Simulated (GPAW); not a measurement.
# CdSe (Cadmoselite) (P6_3mc) in GPAW: settings compared

Aim: see how the results for CdSe (Cadmoselite) move with the level of theory and the settings. Levels: PBE, MS2. Tasks: single point, relaxation of cell and atoms.

All numbers are computed with GPAW 26.7.0; they aren't measurements. Logs are shortened: lines on timing, memory, paths and dates and some standing lists are left out, and cuts for length are marked. The log counts tension as positive stress, the text compression.

### 1 The structure

Symmetry: P6_3mc, No. 186, hexagonal system. Conventional cell: a = 4.300 Å, b = 4.300 Å, c = 7.020 Å, α = 90.00°, β = 90.00°, γ = 120.00°. Cd (site symmetry 3m) is surrounded by 4 Se at 2.61 to 2.70 Å. Around Se (site symmetry 3m) lie 4 Cd at 2.61 to 2.70 Å.

### 2 Single point, PBE

Input file run.py:

```python
from ase.dft.bandgap import bandgap
from ase.io import read, write
from ase.units import GPa
from gpaw import GPAW, PW

atoms = read('POSCAR')

calc = GPAW(mode=PW(500),
            xc='PBE',
            kpts={'size': (5, 5, 3), 'gamma': True},
            occupations={'name': 'fermi-dirac', 'width': 0.05},
            nbands=31,
            convergence={'density': 1e-05, 'energy': 1e-05},
            maxiter=100,
            txt='gpaw.txt')
atoms.calc = calc
energy = atoms.get_potential_energy()
forces = atoms.get_forces()
stress = atoms.get_stress()
calc.write('gs.gpw')
write('result.traj', atoms)
print(f'Energy: {energy:.6f} eV')
print('Forces (eV/A):')
print(forces.round(4))
print('Stress (GPa):', (stress / GPa).round(3))
print('Fermi level:', round(calc.get_fermi_level(), 4), 'eV')
print(f'Gap: {bandgap(calc)[0]:.4f} eV, direct: {bandgap(calc, direct=True)[0]:.4f} eV')
```

Input file POSCAR:

```
CdSe
1.0
    4.3000000000      0.0000000000      0.0000000000
   -2.1500000000      3.7239092363      0.0000000000
    0.0000000000      0.0000000000      7.0200000000
Cd Se
2 2
Direct
    0.6666666667      0.3333333333      0.5000000000
    0.3333333333      0.6666666667      0.0000000000
    0.6666666667      0.3333333333      0.8850000000
    0.3333333333      0.6666666667      0.3850000000
```

Potentials or basis: GPAW PAW data sets (gpaw-data 1.2.1), pw.

Command:

```
> OMP_NUM_THREADS=1 python run.py
```

gpaw.txt:

```text
__  _  _
 | _ |_)|_||  |
 |__||  | ||/\| - 26.7.0

Input parameters:
  mode=PW(ecut=500.0),
  convergence={'density': 1e-05, 'energy': 1e-05},
  kpts=MonkhorstPack(size=(5, 5, 3), gamma=True),
  maxiter=100,
  nbands=31,
  occupations=Occupations(name='fermi-dirac', width=0.05),
  xc=XC(name='PBE')

Diagonalizing LCAO Hamiltonian
Converting LCAO to pw mode

            Se

        Se  Cd

        Cd

Atoms  # Å, Bohr magnetons
|   | symbol |         x |        y |        z |    initial magnetic moments |
|---|--------|-----------|----------|----------|-----------------------------|
| 0 |     Cd |  2.150000 | 1.241303 | 3.510000 | ( 0.0000,  0.0000,  0.0000) |
| 1 |     Cd | -0.000000 | 2.482606 | 0.000000 | ( 0.0000,  0.0000,  0.0000) |
| 2 |     Se |  2.150000 | 1.241303 | 6.212700 | ( 0.0000,  0.0000,  0.0000) |
| 3 |     Se | -0.000000 | 2.482606 | 2.702700 | ( 0.0000,  0.0000,  0.0000) |

Unit cell  # Å
| periodic |         x |        y |        z |  lengths |     angles |
|----------|-----------|----------|----------|----------|------------|
|      yes |  4.300000 | 0.000000 | 0.000000 | 4.300000 |  90.000000 |
|      yes | -2.150000 | 3.723909 | 0.000000 | 4.300000 |  90.000000 |
|      yes |  0.000000 | 0.000000 | 7.020000 | 7.020000 | 120.000000 |

Number of symmetries: 6
Symmetry operations  # r_c * U_cc + t_c -> r_c
|   | kind |            matrix            |
|---|------|------------------------------|
| 0 |  σ   |  1, 1, 0,  0,-1, 0,  0, 0, 1 |
| 1 |  E   |  1, 0, 0,  0, 1, 0,  0, 0, 1 |
| 2 |  C3  |  0, 1, 0, -1,-1, 0,  0, 0, 1 |
| 3 |  σ   |  0,-1, 0, -1, 0, 0,  0, 0, 1 |
| 4 |  σ   | -1, 0, 0,  1, 1, 0,  0, 0, 1 |
| 5 |  C3  | -1,-1, 0,  1, 0, 0,  0, 0, 1 |

BZ-sampling:
  Number of BZ points: 75
  Number of IBZ points: 12

  Monkhorst-Pack size: [5, 5, 3]
  Monkhorst-Pack shift: [0, 0, 0]

K-points  # in reciprocal-cell coordinates
|     |                                coordinates |     weight |
|-----|--------------------------------------------|------------|
|   0 | (  0.00000000,   0.00000000,   0.00000000) | 0.01333333 |
|   1 | (  0.00000000,   0.00000000,   0.33333333) | 0.02666667 |
|   2 | (  0.20000000,   0.00000000,  -0.33333333) | 0.08000000 |
|   3 | (  0.20000000,   0.00000000,   0.00000000) | 0.08000000 |
|   4 | (  0.20000000,   0.00000000,   0.33333333) | 0.08000000 |
|   5 | (  0.40000000,  -0.20000000,   0.00000000) | 0.08000000 |
|   6 | (  0.40000000,  -0.20000000,   0.33333333) | 0.16000000 |
|   7 | (  0.40000000,   0.00000000,  -0.33333333) | 0.08000000 |
|   8 | (  0.40000000,   0.00000000,   0.00000000) | 0.08000000 |
|   9 | (  0.40000000,   0.00000000,   0.33333333) | 0.08000000 |
| ... |                                            |            |
|  11 | (  0.40000000,   0.40000000,   0.33333333) | 0.16000000 |

Plane wave coefficients: 2869
Cutoff: 500.0 eV

Spin-components: 1 (collinear spins)
Bands:           31
Projectors:      22
Spin-degeneracy: 2
Datatype:        complex128

Parallelization:
  kpt:    1
  domain: 1
  band:   1

Density:
  Valence electrons: 36.0
  Components: 1
  Grid points: [24 24 40]
  Charge: 0.0  # |e|

Potential:
  Grid points: [24 24 40]

species:
  Cd:
    name:    Cadmium
    Z:       48.0
    valence: 12
    core:    36
    charge:  0.0  # [|e|]
    compensation charges:
      type: gauss
      rc: 0.38  # [Å]
      lmax: 2
    cutoffs:
      filter: 2.12  # [Å]
      core: 2.62  # [Å]
    projectors
    | kind |    occ | energy [eV] | rcut [Å] |
    |------|--------|-------------|----------|
    |   5s |  2.000 |      -5.655 |    1.191 |
    |   5p |  0.000 |      -1.186 |    1.228 |
    |   4d | 10.000 |     -11.739 |    1.164 |
    |    s |        |      21.556 |    1.191 |
    |    p |        |      26.026 |    1.228 |
    |    d |        |      15.473 |    1.164 |

    Using partial waves for Cd as LCAO basis

  Se:
    name:    Selenium
    Z:       34.0
    valence: 6
    core:    28
    charge:  0.0  # [|e|]
    compensation charges:
      type: gauss
      rc: 0.27  # [Å]
      lmax: 2
    cutoffs:
      filter: 1.77  # [Å]
      core: 2.67  # [Å]
    projectors
    | kind |    occ | energy [eV] | rcut [Å] |
    |------|--------|-------------|----------|
    |   4s |  2.000 |     -17.277 |    0.847 |
    |   4p |  4.000 |      -6.512 |    1.005 |
    |    s |        |       9.935 |    0.847 |
    |    p |        |      20.699 |    1.005 |
    |    d |        |       0.000 |    0.847 |

    Using partial waves for Se as LCAO basis

Reference energy: -436553.300934  # eV

eigensolver:
  PPCG
  Converge bands: occupied
  niter=2

density mixing:
  MSR1-Mixer
  Pratt-step length: 0.05
  Maximum mixing coefficient: 0.75
  Old densities: 10
  SVD Regularization: 0.005
  Good broyden scale: 1.0
  Trust region scale: 1.0
  Backstep threshold: 4.0
  History deletion threshold: 6.0
  Fourier metric: weight=20.0, sigma=0.015

occupation numbers:
  Fermi-Dirac:
    width: 0.0500  # eV

poisson solver:
  ecut: 4000.0  # eV

xc functional:
  name: PBE with 2 nearest neighbor stencil

convergence criteria:
- Maximum integral of absolute [dens]ity change: 1e-05 electrons / valence electron
- Maximum [total energy] change in last 3 cyles: 1e-05 eV / valence electron
- Maximum integral of absolute [eigenst]ate change: 4e-08 eV^2 / valence electron
maximum number of iterations: 100

SCF iterations
|iter     | |      energy | eigst |  dens |
|---------|-|-------------|-------|-------|
|iter:   1| |  -11.988058 | -0.63 |       |
|iter:   2| |  -11.834895 | -2.53 | -1.17 |
|iter:   3| |  -11.282869 | -1.51 | -1.21 |
|iter:   4| |  -11.280599 | -3.33 | -1.79 |
|iter:   5| |  -11.279987 | -3.77 | -2.24 |
|iter:   6| |  -11.280057 | -5.17 | -2.94 |
|iter:   7| |  -11.280064c| -6.51 | -3.53 |
|iter:   8| |  -11.280064c| -7.57c| -4.50 |
|iter:   9| |  -11.280064c| -7.75c| -4.79 |
|iter:  10| |  -11.280064c| -8.06c| -5.19c|

Converged in 10 steps
Energy contributions relative to reference atoms: (reference = -436553.300934)

Energy contributions:
  Kinetic:          41.328473
  Coulomb:         -37.143543
  Zero:              0.092672
  External:          0.000000
  Xc:              -15.557648
  Entropy:          -0.000035
  Spinorbit:         0.000000
  ----------------------------
  Free energy:     -11.280082
  Extrapolated:    -11.280064

dipole moment: (0.000004, 0.000011, -18.329326)  # |e|*Ang

Fermi level: 4.008
Eigenvalues  # (at kpt = [0.000, 0.000, 0.000])
| band index |      eig [eV] | occ [0-2] |
|------------|---------------|-----------|
|          0 |        -8.961 |     2.000 |
|        ... |               |           |
|         10 |        -3.835 |     2.000 |
|         11 |        -3.553 |     2.000 |
|         12 |        -0.617 |     2.000 |
|         13 |         2.911 |     2.000 |
|         14 |         2.911 |     2.000 |
|         15 |         3.622 |     1.999 |
[... 8 lines left out ...]
|         24 |        10.607 |     0.000 |
|         25 |        11.335 |     0.000 |
|        ... |               |           |
|         30 |        14.639 |     0.000 |

Gap: 0.694 eV
Transition (v -> c):
  (s=0, k=0, n=17, [0.00, 0.00, 0.00]) -> (s=0, k=0, n=18, [0.00, 0.00, 0.00])
No difference between direct/indirect transitions

Forces  # eV/Ang
|        x |       y |        z |
|----------|---------|----------|
|  0.00000 | 0.00000 |  0.28526 |  # Cd   0
| -0.00000 | 0.00000 |  0.28490 |  # Cd   1
| -0.00000 | 0.00000 | -0.28517 |  # Se   2
|  0.00000 | 0.00000 | -0.28497 |  # Se   3

Stress tensor  # eV/Ang^3
|         x |         y |         z |
|-----------|-----------|-----------|
| -0.020253 | -0.000000 | -0.000000 |
| -0.000000 | -0.020253 |  0.000000 |
| -0.000000 |  0.000000 | -0.007422 |

# Writing to gs.gpw (mode='')
```

Run time: 24 s. Hardware: 1 thread of Arm Neoverse V1, shared host; peak memory 0.18 GiB.

Results:

```
Free energy            : -11.2801 eV
Pressure               : 2.6 GPa
Largest force          : 0.285 eV/Å
Band gap on the k mesh : 0.69 eV, direct
```

Forces in eV/Å, atoms in the order of the input:
```
Cd   0.000  0.000  0.285
Cd   0.000  0.000  0.285
Se   0.000  0.000 -0.285
Se   0.000  0.000 -0.285
```

Levels at points of the mesh, in eV from the valence-band top:
```csv
k point,band 14,band 15,band 16,band 17,band 18,band 19,band 20,band 21,band 22,band 23
"(0.00, 0.00, 0.00)",-0.72,-0.72,-0.01,0.00,0.00,0.69,2.11,5.86,5.86,6.11
```

Caveat: the cutoff is short for stress and forces, so pressures can be off by a GPa or more.

### 3 Relaxation of cell and atoms, MS2, target pressure 5 GPa, at which the enthalpy is minimised

Input file run.py:

```python
from ase.filters import FrechetCellFilter
from ase.io import read, write
from ase.optimize import BFGS
from ase.units import GPa
from gpaw import GPAW, PW

atoms = read('CdSe.xyz')

calc = GPAW(mode=PW(600),
            xc='MGGA_X_MS2+GGA_C_REGTPSS',
            kpts={'size': (5, 5, 3), 'gamma': True},
            occupations={'name': 'fermi-dirac', 'width': 0.05},
            nbands=31,
            convergence={'density': 1e-06, 'energy': 1e-06, 'eigenstates': 1e-10},
            maxiter=150,
            txt='gpaw.txt')
atoms.calc = calc
opt = BFGS(FrechetCellFilter(atoms, scalar_pressure=5 * GPa), trajectory='relax.traj', logfile='-')
done = opt.run(fmax=0.01, steps=100)
calc.write('gs.gpw')
write('result.traj', atoms)
print('Converged:', done)
print('Cell:', atoms.cell.cellpar().round(4))
print('Volume:', round(atoms.get_volume(), 4))
print(atoms.get_scaled_positions().round(5))
```

Input file CdSe.xyz:

```xyz
4
Lattice="4.3000000000 0.0000000000 0.0000000000 -2.1500000000 3.7239092363 0.0000000000 0.0000000000 0.0000000000 7.0200000000" Properties=species:S:1:pos:R:3 pbc="T T T"
Cd     2.1500000002      1.2413030786      3.5100000000
Cd    -0.0000000002      2.4826061577      0.0000000000
Se     2.1500000002      1.2413030786      6.2127000000
Se    -0.0000000002      2.4826061577      2.7027000000
```

Potentials or basis: GPAW PAW data sets (gpaw-data 1.2.1), pw.

Command:

```
> OMP_NUM_THREADS=1 python run.py
```

Wall time 27 min (1 thread of Arm Neoverse V1, shared host); peak memory 2 GiB.

Results (log left out):

* Free energy: -0.6491 eV
* Relaxed volume: 26.33 Å³/atom
* Relaxed cell: a = 4.207 Å, b = 4.207 Å, c = 6.872 Å, α = 90.00°, β = 90.00°, γ = 120.00°
* Space group after relaxing (to 0.05 Å): P6_3mc (No. 186)
* Energy change on relaxing (the enthalpy is what falls): +26.4 meV/atom
* Ionic steps: 14
* Pressure after relaxing: 5.0 GPa
* Band gap on the k mesh: 1.13 eV, direct

Step by step:
```
step  energy change (eV)  largest force (eV/Å)  pressure (GPa)  volume (Å³)
   1              0.0000                0.2736            0.96       112.41
   2              0.0011                0.2449            1.36       111.56
   3              0.1322                0.1655            5.49       104.68
   4              0.0894                0.0398            4.62       105.89
   5              0.0954                0.0388            4.76       105.69
   6              0.1070                0.0110            5.02       105.30
   7              0.1075                0.0053            5.04       105.28
   8              0.1066                0.0124            5.02       105.31
   9              0.1058                0.0165            5.00       105.33
  10              0.1043                0.0223            4.97       105.38
  11              0.1030                0.0241            4.94       105.41
  12              0.1031                0.0168            4.94       105.41
  13              0.1045                0.0059            4.98       105.36
  14              0.1055                0.0009            5.00       105.33
```

Final structure:
```
CELL_PARAMETERS angstrom
4.20706 0.00000 0.00000
-2.10353 3.64342 0.00000
0.00000 0.00000 6.87175
ATOMIC_POSITIONS crystal
Cd 0.66667 0.33333 0.50485
Cd 0.33333 0.66667 0.00485
Se 0.66667 0.33333 0.88002
Se 0.33333 0.66667 0.38002
```

Levels at points of the mesh, in eV from the valence-band top:
| k point | band 14 | band 15 | band 16 | band 17 | band 18 | band 19 | band 20 | band 21 | band 22 | band 23 |
| --- | --- | --- | --- | --- | --- | --- | --- | --- | --- | --- |
| (0.00, 0.00, 0.00) | -0.88 | -0.88 | -0.06 | 0.00 | 0.00 | 1.13 | 2.59 | 6.09 | 6.09 | 6.38 |

Caveat: the real-space grid changes only in steps as the cell moves; the PAW data sets were made with another functional, which shifts forces and pressure a little.

### 4 Single point, PBE

Input file run.py:

```python
from ase.dft.bandgap import bandgap
from ase.io import write
from ase.spacegroup import crystal
from ase.units import GPa
from gpaw import GPAW, PW

# Cd 2b
# Se 2b
atoms = crystal(['Cd', 'Se'],
                basis=[[0.6666666667, 0.3333333333, 0.5],
                       [0.6666666667, 0.3333333333, 0.885]],
                spacegroup=186, setting=1,  # P6_3mc
                cellpar=[4.3, 4.3, 7.02, 90.0, 90.0, 120.0],
                primitive_cell=True)

calc = GPAW(mode=PW(700),
            xc='PBE',
            kpts={'size': (5, 5, 3), 'gamma': True},
            occupations={'name': 'fermi-dirac', 'width': 0.05},
            nbands=31,
            convergence={'density': 1e-05, 'energy': 1e-05},
            maxiter=50,
            txt='gpaw.txt')
atoms.calc = calc
energy = atoms.get_potential_energy()
forces = atoms.get_forces()
stress = atoms.get_stress()
calc.write('gs.gpw')
write('result.traj', atoms)
print(f'Energy: {energy:.6f} eV')
print('Forces (eV/A):')
print(forces.round(4))
print('Stress (GPa):', (stress / GPa).round(3))
print('Fermi level:', round(calc.get_fermi_level(), 4), 'eV')
print(f'Gap: {bandgap(calc)[0]:.4f} eV, direct: {bandgap(calc, direct=True)[0]:.4f} eV')
```

Command:

```
> OMP_NUM_THREADS=1 python run.py
```

Run time: 35 s. Hardware: 1 thread of Arm Neoverse V1, shared host; peak memory 0.22 GiB.

It converged, with:

```yaml
Free_energy: -11.2999 eV
Pressure: 2.8 GPa
Largest_force: 0.285 eV/Å
Band_gap_on_the_k_mesh: 0.69 eV, direct
```

Forces in eV/Å, atoms in the order of the input:
```
Cd   0.000  0.000  0.285
Cd   0.000  0.000  0.285
Se   0.000  0.000 -0.285
Se   0.000  0.000 -0.285
```

Stress tensor (GPa, compression positive):
```
3.51 0.00 0.00
0.00 3.51 0.00
0.00 0.00 1.45
```

Levels at points of the mesh, in eV from the valence-band top:
```
           k point  band 14  band 15  band 16  band 17  band 18  band 19  band 20  band 21  band 22  band 23
(0.00, 0.00, 0.00)    -0.72    -0.72    -0.01     0.00     0.00     0.69     2.11     5.86     5.86     6.11
```

### 5 Overview

```tsv
task	level	cell	cutoff (eV)	maxiter	optimizer	fmax	max steps	target pressure	other keys	gap on the mesh (eV)	pressure (GPa)	largest force (eV/Å)
single point	PBE	as given	500	100	-	-	-	-	several, not listed	0.69	2.6	0.29
relaxation of cell and atoms	MS2	relaxed to 5 GPa	600	150	BFGS	0.01 eV/Å	100	5 GPa	-	1.13	5.0	-
single point	PBE	as given	700	50	-	-	-	-	several, not listed	0.69	2.8	0.28
```

Alike in all rows: potentials or basis GPAW PAW data sets (gpaw-data 1.2.1), pw; no spin polarisation; k mesh 5 × 5 × 3; smearing fermi-dirac 0.05 eV.

Caveats: the cutoff is short for stress and forces, so pressures can be off by a GPa or more (some runs); the real-space grid changes only in steps as the cell moves (some runs); the PAW data sets were made with another functional, which shifts forces and pressure a little (some runs).

Absolute energies hang on the potentials; compare differences alone.
